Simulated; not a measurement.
**LiF (Griceite): the effect of functional**

The system is LiF (Griceite).

```
CELL_PARAMETERS angstrom
0.00000 2.00048 2.00048
2.00048 0.00000 2.00048
2.00048 2.00048 0.00000
ATOMIC_POSITIONS crystal
F 0.50000 0.50000 0.50000
Li 0.00000 0.00000 0.00000
```

The cell isn't the ideal one: volume scaled by 0.98.

Alike in all runs:

```yaml
Program: an electronic-structure code
Task: single point
Potentials_or_basis: all-electron LAPW, scalar-relativistic
Basis_error_allowed: 0.001 eV/atom
k_mesh: 11 × 11 × 11
Occupations: fermi-dirac, width 0.05 eV
Spin: no spin polarisation
```

```csv
functional,cutoff,gap on the mesh (eV),pressure (GPa)
LDA,290 eV (chosen from the basis error),9.00,-5.2
PBEsol,291 eV (chosen from the basis error),?,?
r2SCAN,292 eV (chosen from the basis error),10.25,-0.7
```

Problem. What does the run with functional PBEsol give?

Solution. gap on the mesh 9.08 eV; pressure 0.2 GPa.

Caveats: an odd mesh through Γ misses points on the zone boundary, where band edges often lie.

Wall time of the runs with 2 atoms in the input: LDA single point, 3.9 s; PBEsol single point, 5.7 s; r2SCAN single point, 6.4 s. They ran on one thread of AMD EPYC 7R43 (Zen 3). Each time covers all that its run computed. The hosts were shared with other jobs. The program was a development build.
